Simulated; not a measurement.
Here is a calculation.

File input.yaml:

```yaml
crystal:
  lattice:
    - [1.5218139929, 0.8786197184, 4.9464700837]
    - [-1.5218139929, 0.8786197184, 4.9464700837]
    - [0.0, -1.7572394369, 4.9464700837]
  atoms:
    - { symbol: Zn, position: [0.5, 0.5, 0.5] }
    - { symbol: Mg, position: [0.0, 0.0, 0.0] }
    - { symbol: O, position: [0.747087, 0.747087, 0.747087] }
    - { symbol: O, position: [0.252913, 0.252913, 0.252913] }
hamiltonian:
  xc: pbe
  pseudopotentials: { kind: paw }
kpoints:
  mp_grid: { grid: [10, 10, 10] }
scf:
  occupations: { method: fixed }
output:
  eigenvalues: true
dielectric:
  method: response
```

Potentials or basis: built-in PAW.

Launch:

```console
$ dft run input.yaml --threads 2 --pin off --max-ram 5632MiB --backend cpu --events-out ev --progress --plain --runs-dir out
```

(1) Predict the electronic dielectric tensor (diagonal).

(2) Estimate the Born charges (mean of the diagonal).

(3) What does it give for the band gap on the k mesh?

Answers

(1) 4.17, 4.17, 4.11.

(2) Zn +2.25; Mg +2.16; O -2.20 e.

(3) 2.40 eV, indirect (least direct gap 2.72 eV).
